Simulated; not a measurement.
## Straining MnGa

All numbers below come from DFT PBEsol, scalar-relativistic, plane waves, PAW. Run with 420 eV cutoff, 16×16×12 k-mesh, Gaussian smearing of 0.10 eV, collinear spin.

Starting point, cell and atoms relaxed:

```
CELL_PARAMETERS angstrom
2.67196 0.00000 0.00000
0.00000 2.67196 0.00000
0.00000 0.00000 3.57550
ATOMIC_POSITIONS crystal
Mn 0.50000 0.50000 0.50000
Ga 0.00000 0.00000 0.00000
```

Deformation: uniaxial strain along a, with the lengths of b and c and the atoms relaxed and the angles held, all within the symmetry that the strain leaves. Energies are extrapolated to zero smearing. Stress is positive in compression, on the Cartesian axes of the cell above.

Strains computed: -3.0, -2.0, -1.0, +1.0, +2.0 %.

At which strain does the energy stand 0.8 meV/atom over the relaxed crystal with σxx = -2.21, σyy = -0.04, σzz = -0.02 GPa?

+1.0 %.

Wall-clock times with 2 atoms in the input, where recorded: PBEsol single point, 25 s; PBEsol cell relaxation (5 runs), 89 s to 2 min each. They ran on one thread (processor not recorded). Each time covers all that its run computed. The program was a development build.
